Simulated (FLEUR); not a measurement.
# Ti2Rh (I4/mmm) in FLEUR: further runs

Runs on Ti2Rh. Level: LDA. Tasks: band structure, equation of state.

All numbers are computed with FLEUR MaX-R8.1 (later development tree); they aren't measurements. Logs are shortened: lines on timing, memory, paths and dates and some standing lists are left out, and cuts for length are marked.

### 1 The structure

It takes space group I4/mmm (No. 139, tetragonal). The conventional cell has a = 3.052 Å, b = 3.052 Å, c = 9.816 Å, α = 90.00°, β = 90.00°, γ = 90.00°. Around Rh (site symmetry 4/mmm) lie 8 Ti at 2.68 Å and 4 Rh at 3.05 Å. Around Ti (site symmetry 4mm) lie 4 Rh at 2.68 Å and 8 Ti at 2.77 to 3.05 Å.

The cell comes from a database or a generator and needn't be the stable form of this composition.

### 2 Band structure, LDA

inp.xml reads:

```xml
<?xml version="1.0" encoding="UTF-8" standalone="no"?>
<fleurInput fleurInputVersion="0.39">
   <comment>
      Ti2Rh                                                                                               
   </comment>
   <calculationSetup>
      <cutoffs Kmax="4.56" Gmax="14.1" GmaxXC="14.1" numbands="0"/>
      <scfLoop itmax="60" minDistance="0.00001" maxIterBroyd="15" imix="Anderson" alpha="0.05" precondParam="0.0" spinf="2.0" sdNocoIR="T"/>
      <coreElectrons ctail="T" frcor="F" kcrel="0" coretail_lmax="0"/>
      <xcFunctional name="vwn" relativisticCorrections="F"/>
      <magnetism jspins="1"/>
      <soc l_soc="F" theta="0.0" phi="0.0" spav="F"/>
      <expertModes spex="0" secvar="F"/>
      <geometryOptimization l_f="F" forcealpha="1.0" forcemix="BFGS" epsdisp="0.00001" epsforce="0.00001"/>
      <ldaU l_linMix="F" mixParam="0.05" spinf="1.0"/>
   </calculationSetup>
   <cell>
      <bzIntegration valenceElectrons="41.0" mode="hist" fermiSmearingEnergy="0.00183747">
         <kPointListSelection listName="default-1"/>
         <!-- k-points included here -->
         <xi:include xmlns:xi="http://www.w3.org/2001/XInclude" href="kpts.xml"> </xi:include>
      </bzIntegration>
      <!-- symmetry operations included here -->
      <xi:include xmlns:xi="http://www.w3.org/2001/XInclude" href="sym.xml"> </xi:include>
      <bulkLattice scale="1.0">
[... 35 lines left out ...]
         <lo type="SCLO" l="0" n="3" eDeriv="0"/>
         <lo type="SCLO" l="1" n="3" eDeriv="0"/>
         <lo type="SCLO" l="1" n="3" eDeriv="1"/>
         <lo type="SCLO" l="2" n="3" eDeriv="2"/>
         <lo type="SCLO" l="3" n="4" eDeriv="2"/>
      </species>
   </atomSpecies>
   <atomGroups>
      <atomGroup species="Rhodium (Rh)">
         <relPos label="                   1">.0000000000 .0000000000 .0000000000</relPos>
         <force calculate="T" relaxXYZ="TTT"/>
      </atomGroup>
      <atomGroup species="Titanium (Ti)">
         <relPos label="                   2">.3384210600 .3384210600 .0000000000</relPos>
         <relPos label="                   3">-.3384210600 -.3384210600 .0000000000</relPos>
         <force calculate="T" relaxXYZ="TTT"/>
      </atomGroup>
   </atomGroups>
   <output dos="F" band="F" slice="F">
      <checks vchk="F" cdinf="F"/>
      <bandDOS minEnergy="-.5*Htr" maxEnergy="0.5*Htr" sigma="0.015" storeEVData="T"/>
      <vacuumDOS vacdos="F" integ="F" star="F" nstars="0" locx1="0.0" locy1="0.0" locx2="0.0" locy2="0.0" nstm="0" tworkf="0.0"/>
      <unfoldingBand unfoldBand="F" supercellX="1" supercellY="1" supercellZ="1"/>
      <plotting iplot="0" polar="F">
         <plot TwoD="T" vec1="  1.0  0.0  0.0" vec2="  0.0  1.0  0.0" vec3="  0.0  0.0  1.0" zero="  0.0  0.0  0.0" file="plot"/>
      </plotting>
      <chargeDensitySlicing numkpt="0" minEigenval="0.0" maxEigenval="0.0" nnne="0" pallst="F"/>
      <specialOutput eonly="F"/>
      <moessbauerParams electricFieldGradient="T" isomerShift="T" coreHyperfine="T" valenceHyperfine="T"/>
      <magneticCircularDichroism mcd="F" energyLo="-10.0" energyUp="0.0"/>
   </output>
  <!-- We include the file relax.xml here to enable relaxations (see documentation) -->
  <xi:include xmlns:xi="http://www.w3.org/2001/XInclude" href="relax.xml"> <xi:fallback/> </xi:include>
</fleurInput>
```

crystal.txt reads:

```
Ti2Rh
&input cartesian=F /
-1.5259950900  1.5259950900  4.9079679000
1.5259950900  -1.5259950900  4.9079679000
1.5259950900  1.5259950900  -4.9079679000
1.8897261246
1.0 1.0 1.0

3
45 0.0000000000  0.0000000000  0.0000000000
22 0.3384210600  0.3384210600  0.0000000000
22 0.6615789400  0.6615789400  0.0000000000

&kpt div1=12 div2=12 div3=12 gamma=T /
```

inp.xml (bands) reads:

```
<?xml version="1.0" encoding="UTF-8" standalone="no"?>
<fleurInput fleurInputVersion="0.39">
   <comment>
      Ti2Rh                                                                                               
   </comment>
   <calculationSetup>
      <cutoffs Kmax="4.56" Gmax="14.1" GmaxXC="14.1" numbands="0"/>
      <scfLoop itmax="60" minDistance="0.00001" maxIterBroyd="15" imix="Anderson" alpha="0.05" precondParam="0.0" spinf="2.0" sdNocoIR="T"/>
      <coreElectrons ctail="T" frcor="F" kcrel="0" coretail_lmax="0"/>
      <xcFunctional name="vwn" relativisticCorrections="F"/>
      <magnetism jspins="1"/>
      <soc l_soc="F" theta="0.0" phi="0.0" spav="F"/>
      <expertModes spex="0" secvar="F"/>
      <geometryOptimization l_f="F" forcealpha="1.0" forcemix="BFGS" epsdisp="0.00001" epsforce="0.00001"/>
      <ldaU l_linMix="F" mixParam="0.05" spinf="1.0"/>
   </calculationSetup>
   <cell>
      <bzIntegration valenceElectrons="41.0" mode="hist" fermiSmearingEnergy="0.00183747">
         <kPointListSelection listName="path-1"/>
         <!-- k-points included here -->
         <xi:include xmlns:xi="http://www.w3.org/2001/XInclude" href="kpts.xml"> </xi:include>
      </bzIntegration>
      <!-- symmetry operations included here -->
      <xi:include xmlns:xi="http://www.w3.org/2001/XInclude" href="sym.xml"> </xi:include>
      <bulkLattice scale="1.0">
         <bravaisMatrix>
[... 34 lines left out ...]
         <lo type="SCLO" l="0" n="3" eDeriv="0"/>
         <lo type="SCLO" l="1" n="3" eDeriv="0"/>
         <lo type="SCLO" l="1" n="3" eDeriv="1"/>
         <lo type="SCLO" l="2" n="3" eDeriv="2"/>
         <lo type="SCLO" l="3" n="4" eDeriv="2"/>
      </species>
   </atomSpecies>
   <atomGroups>
      <atomGroup species="Rhodium (Rh)">
         <relPos label="                   1">.0000000000 .0000000000 .0000000000</relPos>
         <force calculate="T" relaxXYZ="TTT"/>
      </atomGroup>
      <atomGroup species="Titanium (Ti)">
         <relPos label="                   2">.3384210600 .3384210600 .0000000000</relPos>
         <relPos label="                   3">-.3384210600 -.3384210600 .0000000000</relPos>
         <force calculate="T" relaxXYZ="TTT"/>
      </atomGroup>
   </atomGroups>
   <output dos="F" band="T" slice="F">
      <checks vchk="F" cdinf="F"/>
      <bandDOS minEnergy="-.5*Htr" maxEnergy="0.5*Htr" sigma="0.015" storeEVData="T"/>
      <vacuumDOS vacdos="F" integ="F" star="F" nstars="0" locx1="0.0" locy1="0.0" locx2="0.0" locy2="0.0" nstm="0" tworkf="0.0"/>
      <unfoldingBand unfoldBand="F" supercellX="1" supercellY="1" supercellZ="1"/>
      <plotting iplot="0" polar="F">
         <plot TwoD="T" vec1="  1.0  0.0  0.0" vec2="  0.0  1.0  0.0" vec3="  0.0  0.0  1.0" zero="  0.0  0.0  0.0" file="plot"/>
      </plotting>
      <chargeDensitySlicing numkpt="0" minEigenval="0.0" maxEigenval="0.0" nnne="0" pallst="F"/>
      <specialOutput eonly="F"/>
      <moessbauerParams electricFieldGradient="T" isomerShift="T" coreHyperfine="T" valenceHyperfine="T"/>
      <magneticCircularDichroism mcd="F" energyLo="-10.0" energyUp="0.0"/>
   </output>
  <!-- We include the file relax.xml here to enable relaxations (see documentation) -->
  <xi:include xmlns:xi="http://www.w3.org/2001/XInclude" href="relax.xml"> <xi:fallback/> </xi:include>
</fleurInput>
```

Potentials or basis: all-electron, FLAPW.

Command:

```sh
inpgen -f crystal.txt -profile fastHighL
# inp.xml edited to the form shown
fleur_MPI
fleur_MPI   # second run, on inp.xml (bands)
```

Output:

```text
Welcome to FLEUR        (www.flapw.de)
      MaX-Release 8.1          (www.max-centre.eu)

 ========== k-point set info ==========
 Selected k-point list: default-1
 k-point list type: mesh
 12 x 12 x 12
 Number of k points: 163

 ------------Calculation Setup---------------------------
 Number of MPI-tasks      :            1
 Number of PE/node        :            1
 Number of OMP-threads    :            1
 Most efficient MPI parallelization for:
           1         163
 Additional eigenvalue parallelization possible
 Number of basis functions:          611
 Approximate size of matrices (H+S) per k-point:         0.006 GB
 --------------------------------------------------------
 Iteration:     1   Distance:      22.78267780 me/bohr^3
 Iteration:     2   Distance:      14.33533442 me/bohr^3
 Iteration:     3   Distance:       7.97632604 me/bohr^3
 Iteration:     4   Distance:       4.45612337 me/bohr^3
 Iteration:     5   Distance:       3.21075245 me/bohr^3
 Iteration:     6   Distance:       1.38689618 me/bohr^3
 Iteration:     7   Distance:       0.47902329 me/bohr^3
 Iteration:     8   Distance:       0.15468827 me/bohr^3
 Iteration:     9   Distance:       0.09810119 me/bohr^3
 Iteration:    10   Distance:       0.04026573 me/bohr^3
 Iteration:    11   Distance:       0.01066655 me/bohr^3
 Iteration:    12   Distance:       0.01240740 me/bohr^3
 Iteration:    13   Distance:       0.01042226 me/bohr^3
 Iteration:    14   Distance:       0.00105975 me/bohr^3
 Iteration:    15   Distance:       0.00011117 me/bohr^3
 Iteration:    16   Distance:       0.00009984 me/bohr^3
 Iteration:    17   Distance:       0.00004635 me/bohr^3
 Iteration:    18   Distance:       0.00003603 me/bohr^3
 Iteration:    19   Distance:       0.00000632 me/bohr^3

 ********************************************************************
 Run finished successfully
 Stop message:
   all done
 ********************************************************************
```

Run time: 6.4 min. Hardware: 1 thread of Arm Neoverse V2, shared host; peak memory 0.1 GiB.

Results:

| Property | Result |
| --- | --- |
| Free energy | -176461.1673 eV |
| Band gap along the path | none (metal or under the smearing width) |
| Valence electrons inside the program's atomic spheres | Rh 16.02; Ti 9.88 (radii Rh 2.53, Ti 2.15 bohr) |

Levels at the corners of the path, in eV from the Fermi level:
| point | band 17 | band 18 | band 19 | band 20 | band 21 | band 22 | band 23 | band 24 |
| --- | --- | --- | --- | --- | --- | --- | --- | --- |
| Γ | -2.25 | -2.25 | -1.75 | -1.53 | 1.42 | 1.42 | 1.52 | 1.65 |
| X | -1.79 | -1.42 | -0.56 | -0.53 | -0.42 | 0.20 | 1.60 | 2.46 |
| Y | -1.76 | -1.52 | -0.66 | -0.61 | -0.58 | 0.23 | 1.52 | 2.38 |
| S | -2.65 | -2.36 | -0.64 | -0.23 | 0.56 | 0.56 | 0.82 | 1.30 |
| Γ | -2.25 | -2.25 | -1.75 | -1.53 | 1.42 | 1.42 | 1.52 | 1.65 |
| Z | -2.32 | -2.32 | -1.69 | -0.50 | 0.59 | 0.70 | 0.70 | 1.08 |
| S1 | -2.65 | -2.36 | -0.64 | -0.23 | 0.56 | 0.56 | 0.82 | 1.30 |
| N | -2.76 | -2.57 | -0.51 | -0.35 | 0.50 | 0.60 | 0.98 | 1.23 |
| P | -1.69 | -1.19 | -1.19 | -0.53 | 0.18 | 0.65 | 0.65 | 2.52 |
| Y1 | -1.76 | -1.52 | -0.66 | -0.61 | -0.58 | 0.23 | 1.52 | 2.38 |
| Z | -2.32 | -2.32 | -1.69 | -0.50 | 0.59 | 0.70 | 0.70 | 1.08 |
| X | -1.79 | -1.42 | -0.56 | -0.53 | -0.42 | 0.20 | 1.60 | 2.46 |
| P | -1.69 | -1.19 | -1.19 | -0.53 | 0.18 | 0.65 | 0.65 | 2.52 |

Core levels (eV from the Fermi level):
```csv
atom,levels
1 Rh,"1s1/2 -22993.0, 2s1/2 -3330.6, 2p1/2 -3085.4, 2p3/2 -2941.0, 3s1/2 -591.7, 3p1/2 -495.6, 3p3/2 -470.8, 3d3/2 -300.1, 3d5/2 -295.2"
2 Ti,"1s1/2 -4849.0, 2s1/2 -529.3, 2p1/2 -441.7, 2p3/2 -435.9"
3 Ti,"1s1/2 -4849.0, 2s1/2 -529.3, 2p1/2 -441.7, 2p3/2 -435.9"
```

### 3 Equation of state, LDA, 14.32 Å³/atom (volume scaled by 0.94)

Changes to inp.xml since step 2:

```diff
@@ -6,3 +6,3 @@
    <calculationSetup>
-      <cutoffs Kmax="4.56" Gmax="14.1" GmaxXC="14.1" numbands="0"/>
+      <cutoffs Kmax="4.69" Gmax="14.5" GmaxXC="14.5" numbands="0"/>
       <scfLoop itmax="60" minDistance="0.00001" maxIterBroyd="15" imix="Anderson" alpha="0.05" precondParam="0.0" spinf="2.0" sdNocoIR="T"/>
@@ -24,3 +24,3 @@
       <xi:include xmlns:xi="http://www.w3.org/2001/XInclude" href="sym.xml"> </xi:include>
-      <bulkLattice scale="1.0">
+      <bulkLattice scale="0.9795861087">
          <bravaisMatrix>
@@ -34,3 +34,3 @@
       <species name="Rhodium (Rh)" element="Rh" atomicNumber="45">
-         <mtSphere radius="2.53" gridPoints="837" logIncrement="0.015"/>
+         <mtSphere radius="2.46" gridPoints="837" logIncrement="0.015"/>
          <atomicCutoffs lmax="10" lnonsphr="10"/>
@@ -51,3 +51,3 @@
       <species name="Titanium (Ti)" element="Ti" atomicNumber="22">
-         <mtSphere radius="2.15" gridPoints="711" logIncrement="0.017"/>
+         <mtSphere radius="2.09" gridPoints="711" logIncrement="0.017"/>
          <atomicCutoffs lmax="9" lnonsphr="9"/>
```

Potentials or basis: all-electron, FLAPW.

Command:

```sh
inpgen -f crystal.txt -profile fastHighL
# inp.xml edited to the form shown
fleur_MPI
```

It took 6.9 min on 1 thread of Arm Neoverse V2, shared host; peak memory 0.1 GiB.

Results (log left out):

```
Free energy                                           : -176461.2409 eV
Band gap on the k mesh                                : none (metal or under the smearing width)
Valence electrons inside the program's atomic spheres : Rh 15.88; Ti 9.80 (radii Rh 2.46, Ti 2.09 bohr)
```

### 4 Equation of state, LDA, 14.63 Å³/atom (volume scaled by 0.96)

Changes to inp.xml since step 3:

```diff
@@ -24,3 +24,3 @@
       <xi:include xmlns:xi="http://www.w3.org/2001/XInclude" href="sym.xml"> </xi:include>
-      <bulkLattice scale="0.9795861087">
+      <bulkLattice scale="0.9864848297">
          <bravaisMatrix>
```

Command:

```sh
inpgen -f crystal.txt -profile fastHighL
# inp.xml edited to the form shown
fleur_MPI
```

Run time: 6.8 min. Hardware: 1 thread of Arm Neoverse V2, shared host; peak memory 0.11 GiB.

It converged, with:

```
Free energy                                           : -176461.2376 eV
Band gap on the k mesh                                : none (metal or under the smearing width)
Valence electrons inside the program's atomic spheres : Rh 15.84; Ti 9.78 (radii Rh 2.46, Ti 2.09 bohr)
```

### 5 Equation of state, LDA, 15.24 Å³/atom

Changes to inp.xml since step 4:

```diff
@@ -24,3 +24,3 @@
       <xi:include xmlns:xi="http://www.w3.org/2001/XInclude" href="sym.xml"> </xi:include>
-      <bulkLattice scale="0.9864848297">
+      <bulkLattice scale="1.0000000000">
          <bravaisMatrix>
```

Command:

```sh
inpgen -f crystal.txt -profile fastHighL
# inp.xml edited to the form shown
fleur_MPI
```

Wall time 7.2 min (1 thread of Arm Neoverse V2, shared host); peak memory 0.11 GiB.

The run converged. Its results:

```yaml
Free_energy: -176461.1677 eV
Band_gap_on_the_k_mesh: none (metal or under the smearing width)
Valence_electrons_inside_the_program's_atomic_spheres: Rh 15.78; Ti 9.74 (radii Rh 2.46, Ti 2.09 bohr)
```

### 6 Equation of state, LDA, 15.85 Å³/atom (volume scaled by 1.04)

Changes to inp.xml since step 5:

```diff
@@ -24,3 +24,3 @@
       <xi:include xmlns:xi="http://www.w3.org/2001/XInclude" href="sym.xml"> </xi:include>
-      <bulkLattice scale="1.0000000000">
+      <bulkLattice scale="1.0131594038">
          <bravaisMatrix>
```

Potentials or basis: all-electron, FLAPW.

Command:

```sh
inpgen -f crystal.txt -profile fastHighL
# inp.xml edited to the form shown
fleur_MPI
```

It took 7.8 min on 1 thread of Arm Neoverse V2, shared host; peak memory 0.11 GiB.

It converged, with:

```
Free energy                                           : -176461.0274 eV
Band gap on the k mesh                                : none (metal or under the smearing width)
Valence electrons inside the program's atomic spheres : Rh 15.73; Ti 9.71 (radii Rh 2.46, Ti 2.09 bohr)
```

### 7 Equation of state, LDA, 16.15 Å³/atom (volume scaled by 1.06)

Changes to inp.xml since step 6:

```diff
@@ -24,3 +24,3 @@
       <xi:include xmlns:xi="http://www.w3.org/2001/XInclude" href="sym.xml"> </xi:include>
-      <bulkLattice scale="1.0131594038">
+      <bulkLattice scale="1.0196128224">
          <bravaisMatrix>
```

Command:

```sh
inpgen -f crystal.txt -profile fastHighL
# inp.xml edited to the form shown
fleur_MPI
```

It took 8.1 min on 1 thread of Arm Neoverse V2, shared host; peak memory 0.11 GiB.

Results (log left out):

```
Free energy                                           : -176460.9355 eV
Band gap on the k mesh                                : none (metal or under the smearing width)
Valence electrons inside the program's atomic spheres : Rh 15.70; Ti 9.69 (radii Rh 2.46, Ti 2.09 bohr)
```

### 8 Equation of state, LDA

This step only gathers the single runs of the series.

What came out:

- Equilibrium volume: 14.43 Å³/atom
- Bulk modulus at fixed shape and positions: 195 GPa
- Pressure derivative of the bulk modulus: 4.3 (rough: it moves with the points fitted)

Energy against volume, from the lowest point:
```
volume (Å³/atom)  energy (meV/atom)
          14.324               0.00
          14.629               1.10
          15.239              24.41
          15.848              71.16
          16.153             101.81
```

Caveat: the cell was scaled at fixed shape and fractional positions, which overstates the stiffness of a crystal with free parameters, most of all of layers and chains.
